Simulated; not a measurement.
TaF3:

```
Ta F
1.0
     3.90120    0.00000    0.00000
     0.00000    3.90120    0.00000
     0.00000    0.00000    3.90120
Ta F
1 3
Direct
  0.00000 0.00000 0.00000
  0.00000 0.00000 0.50000
  0.00000 0.50000 0.00000
  0.50000 0.00000 0.00000
```

| Property | Result |
| --- | --- |
| Program | unnamed code |
| Task | relaxation of cell and atoms |
| Functional | PBE |
| Potentials or basis | built-in PAW |
| Cutoff | 420 eV (not typed: the program's choice for these potentials) |
| k mesh | 7 × 7 × 7 |
| Occupations | fermi-dirac, width 0.05 eV |
| Spin | no spin polarisation |

At the start: volume 14.84 Å³/atom.

Q: Where does the relaxation end?

A: It ends after 10 steps and the volume is 17.55 Å³/atom (+18.3 %); space group Pm-3m (No. 221, to 0.05 Å).

Step by step:
```csv
step,energy change (eV),largest force (eV/Å),volume (Å³)
1,0.0000,0.0000,59.37
2,-0.6465,0.0000,67.82
3,-0.6504,0.0000,68.70
4,-0.6501,0.0000,68.86
5,-0.7367,0.0000,68.86
6,-0.7414,0.0000,69.95
7,-0.7408,0.0000,70.18
8,-0.7454,0.0000,70.18
9,-0.7453,0.0000,70.22
10,-0.7454,0.0000,70.22
```

Final structure:
```xyz
4
Lattice="4.1255 0.0000 0.0000 0.0000 4.1255 0.0000 0.0000 0.0000 4.1255" Properties=species:S:1:pos:R:3 pbc="T T T"
Ta    0.0000    0.0000    0.0000
F     0.0000    0.0000    2.0628
F     0.0000    2.0628    0.0000
F     2.0628    0.0000    0.0000
```

Caveat: the volume moved by over 15 %; the plane-wave basis is chosen anew once the cell has moved, so the energies of steps on either side of that aren't comparable; the pressure holds a Pulay correction of +0.5 GPa for the finite cutoff; the volume moved by +18 % from the deposited cell, more than functionals usually miss.

Cost: a run of the PBE cell relaxation behind this (4 atoms in its input) took 14 s of wall time on one thread of Intel Xeon at 2.3 GHz, with a peak memory of 0.36 GiB. Launch command: `dft run input.yaml --threads 1 --pin off --max-ram 3584MiB --backend cpu --events-out ev --progress --plain --runs-dir out`. The host was shared, and the program was a development build.
